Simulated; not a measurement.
How Cs2O stores the work of compression

Level of theory: DFT PBEsol, scalar-relativistic, plane waves, PAW. Run with 420 eV cutoff, 9×9×9 k-mesh, Gaussian smearing of 0.02 eV, no spin polarisation.

Reference structure (relaxed):

```xyz
3
Lattice="2.0556 1.1868 6.9084 -2.0556 1.1868 6.9084 0.0000 -2.3736 6.9084" Properties=species:S:1:pos:R:3 pbc="T T T"
Cs    0.0000    0.0000    5.4020
Cs    0.0000    0.0000   15.3233
O     0.0000    0.0000    0.0000
```

Cell and atoms were relaxed at each target pressure within the start's symmetry (R-3m), at zero temperature; other phases can be more stable under pressure. H = E + PV with P the target; E is the free energy at the smearing used, whose derivative the pressure is, per atom and counted from zero pressure.

Spin-orbit coupling is left out, which matters for the bands and energies of heavy elements.

```csv
P (GPa),V (Å³/atom),E − E0 (meV),H − H0 (meV)
0,33.708,0.0,0.0
3,27.792,38.5,558.9
8,24.699,138.7,1371.9
15,22.279,307.1,2392.9
30,19.459,688.5,4332.2
60,16.641,1448.9,7680.7
```

Thermodynamics gives dH/dP = V along a relaxed path. Integrate V over P by the trapezoid rule and compare with the computed enthalpies.

With 1 eV/Å³ = 160.22 GPa, each step adds the mean volume times ΔP / 160.22:
```
P (GPa)  ∫V dP (meV) H − H0 (meV) difference (meV)
      3        575.8         558.9              16.9
      8       1394.8        1371.9              22.9
     15       2421.1        2392.9              28.2
     30       4374.9        4332.2              42.7
     60       7754.7        7680.7              74.0
```

V(P) curves upward, so the trapezoid rule runs high; integrating a smooth curve through the same points puts that excess at about 76.2 meV at 60 GPa, against the 74.0 meV found. What is left comes from the shape of V(P) between points this far apart, and from the mesh, the smearing and the stress tolerance.

At 60 GPa, how much of the enthalpy change is stored energy and how much is the PV term?

E rises by 1449 meV/atom and PV is 60 × 16.641 / 160.22 = 6232 meV/atom, so PV makes 81 % of ΔH. So between rival structures at high pressure a small difference in volume can outweigh the difference in energy: 1 % of this volume is worth 62.3 meV/atom at this pressure.

What bulk modulus do the lowest pressures give?

From the pressures that the runs reached, 0.02 GPa (33.708 Å³) and 3.01 GPa (27.792 Å³), B = −ΔP/Δln V = 2.99 / 0.1930 = 16 GPa, a mean over that range. Where layers or molecules are held by dispersion forces, this functional describes the zero-pressure volume and B poorly.

The gap is 0.938 eV at 0.02 GPa and 1.776 eV at 3.01 GPa. What pressure coefficient and volume deformation potential follow?

dE_g/dP = 280.3 meV/GPa, and a_V = dE_g/d ln V = −B dE_g/dP = -4.34 eV. A gap that opens under pressure, with a_V of several eV below zero, is what an s-like antibonding conduction edge gives, since compression pushes it up. If the edges move to other points of the zone within the range, this is a mean of two slopes. Gaps are Kohn–Sham gaps over the whole zone.

Run times: 12 of the runs behind this (inputs of 3 atoms) took 3.3 to 44 s of wall time each (median 12 s), on one thread (processor not recorded). Of these: PBEsol cell relaxation, 44 s. Launch command: `dft run input.yaml --threads 1 --pin off --max-ram 1331MiB --backend cpu --events-out ev --progress --plain --runs-dir out`. The program was a development build.
